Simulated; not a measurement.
## Li₈ZrO₆: do the settings matter for the field gradients?

This input was run with an electronic-structure code:

```yaml
crystal:
  lattice:
    - [2.7264259964, 1.574102783, 5.12912897]
    - [-2.7264259964, 1.574102783, 5.12912897]
    - [0.0, -3.1482055659, 5.12912897]
  atoms:
    - { symbol: Li, position: [0.23249613, 0.89611424, 0.50542911] }
    - { symbol: Li, position: [0.10388576, 0.49457089, 0.76750387] }
    - { symbol: Li, position: [0.49457089, 0.76750387, 0.10388576] }
    - { symbol: Li, position: [0.65522825, 0.65522825, 0.65522825] }
    - { symbol: Li, position: [0.34477175, 0.34477175, 0.34477175] }
    - { symbol: Li, position: [0.50542911, 0.23249613, 0.89611424] }
    - { symbol: Li, position: [0.89611424, 0.50542911, 0.23249613] }
    - { symbol: Li, position: [0.76750387, 0.10388576, 0.49457089] }
    - { symbol: Zr, position: [0.0, 0.0, 0.0] }
    - { symbol: O, position: [0.09292154, 0.76374628, 0.3884013] }
    - { symbol: O, position: [0.23625372, 0.6115987, 0.90707846] }
    - { symbol: O, position: [0.6115987, 0.90707846, 0.23625372] }
    - { symbol: O, position: [0.3884013, 0.09292154, 0.76374628] }
    - { symbol: O, position: [0.76374628, 0.3884013, 0.09292154] }
    - { symbol: O, position: [0.90707846, 0.23625372, 0.6115987] }
kpoints:
  mp_grid: { grid: [5, 5, 5] }
scf:
  occupations: { method: fermi_dirac, width: 0.02 }
hamiltonian:
  xc: pbe
  pseudopotentials: { kind: paw }
output:
  forces: true
  stress: true
  populations: true
  efg:
    quadrupole_moments_barn: { Li: -0.0401, Zr: -0.176, O: -0.02558 }
    contact_densities: true
  write_density: true
  write_potential: true
  elf: true
  volumetric_format: npy
total_charge: -1
```

It converged. Of its output the block on the nuclei alone is shown, without the SCF iterations, energies, forces and stress (one atom of each set):

```
--- PAW observables at the nuclei: V_zz in 10²¹ V/m², potentials from the cell's mean, atoms counted from 1 ---
  atom   1  Li V_zz =    -0.107644   η = 0.2757   by run symmetry: allowed   C_q = +0.1044 MHz
            electrostatic potential = -169.548021 V   contact ρ = 94.809764 e/Å³
  atom   4  Li V_zz =    +0.066492   η = 0.0000   by run symmetry: allowed   C_q = -0.0645 MHz
            electrostatic potential = -168.396824 V   contact ρ = 94.483253 e/Å³
  atom   9  Zr V_zz =    +1.196016   η = 0.0000   by run symmetry: allowed   C_q = -5.0898 MHz
            electrostatic potential = -5921.556180 V   contact ρ = 490521.152348 e/Å³
  atom  10  O  V_zz =    -1.498284   η = 0.6385   by run symmetry: allowed   C_q = +0.9267 MHz
            electrostatic potential = -621.696882 V   contact ρ = 2155.811593 e/Å³
```

Question: Can these gradients be trusted, and how do they compare with a run on standard settings?

Answer: Only as results of these settings. Against the standard input the change is `total_charge`: not typed → -1. A site carries the number of its first atom; V_zz in 10²¹ V/m².

```csv
site,atom,V_zz standard,η standard,V_zz here,η here
Li1,1,-0.12,0.22,-0.11,0.28
Li4,4,0.070,0.00,0.066,0.00
Zr,9,-2.50,0.00,1.20,0.00
O,10,-1.24,0.61,-1.50,0.64
```

The largest change of V_zz is on Zr, from -2.50 to 1.20. V_zz changes sign on Zr (same axis). The changed cell holds a charge of -1 on a uniform background, so it isn't the neutral crystal. It has an odd number of electrons and no spin polarisation, so the extra carrier is shared by both spins and spread out, where a real one carries spin and can localise. At these positions the changed run has forces up to 1.1 eV/Å, so its atoms aren't at their own equilibrium. The gap no longer holds the Fermi energy in the changed run, so its gradients also hang on the k-mesh and the smearing. SCF iterations: 6 and 9.

On the reference run: Without spin–orbit coupling (the program notes it for Zr) the gradients can shift by some per cent, and by up to a factor of two, as the program warns. With these PAW files V_zz is typically within 2 to 3 % of all-electron values, but misses above 10 % occur on Li.

Cost: of two timed runs behind this (inputs of 15 atoms), the shorter took 14 s of wall time and the longer 18 s, on one thread of Arm Neoverse V1. Launch command: `dft run input.yaml --threads 1 --pin off --max-ram 2560MiB --backend cpu --events-out ev --progress --plain --runs-dir out`. The hosts were shared with other jobs. The program was a development build.
